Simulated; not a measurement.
Runs of the program on EuS. It takes space group Fm-3m (No. 225, cubic). Conventional cell: a = 5.957 Å, b = 5.957 Å, c = 5.957 Å, α = 90.00°, β = 90.00°, γ = 90.00°. Eu (site symmetry m-3m) is surrounded by 6 S at 2.98 Å. S (site symmetry m-3m) has 6 Eu at 2.98 Å as nearest neighbours.

```csv
task,level,potentials or basis,U,cell,k mesh,cutoff (eV),hubbard projectors,double counting,points for each segment of the path,gap on the mesh (eV),pressure (GPa),moment (μB),relaxed volume (Å³/atom)
relaxation of cell and atoms,LDA+U,built-in PAW,Eu f U = 5 eV,relaxed,8 × 8 × 8,420,ortho-atomic (the default),fll (the default),-,-,0.0,7.00,(b)
band structure,SVWN5,built-in PAW,-,as given,8 × 8 × 8,420,-,-,14,none,(a),6.96,-
single point,PBE,built-in PAW,-,as given,11 × 11 × 11,420,-,-,-,none,-2.5,6.99,-
relaxation of cell and atoms,PBEsol+U,built-in PAW,Eu f U = 4 eV,relaxed,8 × 8 × 8,420,ortho-atomic (the default),fll (the default),-,none,0.0,7.00,24.91
band structure,PBE+U,built-in PAW,Eu f U = 4 eV,as given,8 × 8 × 8,420,ortho-atomic (the default),fll (the default),14,(c),0.1,7.00,-
```

Alike in all rows: spin collinear, ferromagnetic start; smearing fermi-dirac 0.05 eV.

Question: Estimate the missing entries.

Answer: (a) -7.5; (b) 24.21; (c) 0.18.

Caveats: spin-orbit coupling is left out, which moves the levels of the heavy elements; a cell with one magnetic atom can't hold antiferromagnetic order, which such compounds often take; the magnetic or orbital state may not be the lowest (some runs); the PAW data sets come from PBE, with cores solved anew for the run's functional, which leaves a small shift of forces and pressure (some runs); the plane-wave basis is chosen anew once the cell has moved, so the energies of steps on either side of that aren't comparable (some runs); without U or exact exchange the f levels are misplaced, which can close gaps and shift moments and volumes (some runs).

A k mesh can miss the band edges, and the runs leave out spin-orbit coupling on Eu.

A gap of «none» marks a metal or a gap under the smearing width.

Wall time of the runs with 2 atoms in the input: PBE single point, 5.3 s; SVWN5 band structure, 5.7 s; PBE+U band structure, 7.7 s; LDA+U cell relaxation, 10 s; PBEsol+U cell relaxation, 12 s. They ran on 2 threads of Arm Neoverse V2. Launch command: `dft run input.yaml --threads 2 --pin off --max-ram 5120MiB --backend cpu --events-out ev --progress --plain --runs-dir out`. The times give a sense of scale, and aren't a controlled comparison. The hosts were shared with other jobs. The program was a development build.
